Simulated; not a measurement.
CaGaSi, space group P-6m2, a scan of one input key

Computed with the program's Python interface.

Run as a notebook:

In [1]:
```python
import dft as az
```

In [2]:
```python
config = {
    'xc': 'pbesol',
    'kmesh': (4, 4, 3),
    'occupations': 'cold',
}
```

In [3]:
```python
crystal = (
    az.Lattice.of([4.107918, 0.0, 0.0], [-2.053959, 3.557562, 0.0], [0.0, 0.0, 4.408484])
    .atom('Ca', [2 / 3, 1 / 3, 0.0])
    .atom('Ga', [0.0, 0.0, 0.5])
    .atom('Si', [1 / 3, 2 / 3, 0.5])
)
```

In [4]:
```python
model = (
    crystal.calculation()
    .functional(config['xc'])
    .basis(39 * az.Ry)
    .kpoints(*config['kmesh'])
    .occupations(config['occupations'])
    .eigensolver('davidson')
    .band_table()
)
typed = model.input()
rows = []
for value in [4, 6, 9]:
    edited = typed.set(az.key.basis.ecutrho_ratio, value)
    rep = az.Session.from_dict(edited).plan().execute().report
    rows.append((value, rep['free_energy_ev'], rep['n_iterations'], len(rep['eigenvalues_ev'][0]) if 'eigenvalues_ev' in rep else 0))
for row in rows:
    print('; '.join(f'{name} = {round(v, 4) if isinstance(v, float) else v}' for name, v in zip(['density ratio', 'F eV', 'iterations', 'bands listed'], row)))
```
```text
density ratio = 4; F eV = -6159.8239; iterations = 7; bands listed = 18
density ratio = 6; F eV = -6159.8239; iterations = 7; bands listed = 18
density ratio = 9; F eV = -6159.8239; iterations = 7; bands listed = 18
```

What to keep in mind:
- The settings weren't tested for convergence.
- For a metal this k-point mesh is coarse: on a finer one energies can move by several to tens of meV an atom and pressures by half a GPa or more, differences at one mesh by less.
- The structure comes from a database of computed cells and needn't be a stable or known phase.
- Timing: 7.7 s on 1 thread of Arm Neoverse V1 (shared host), peak memory 0.43 GiB.

(Lines on the test bed's own set-up are left out of the output.)
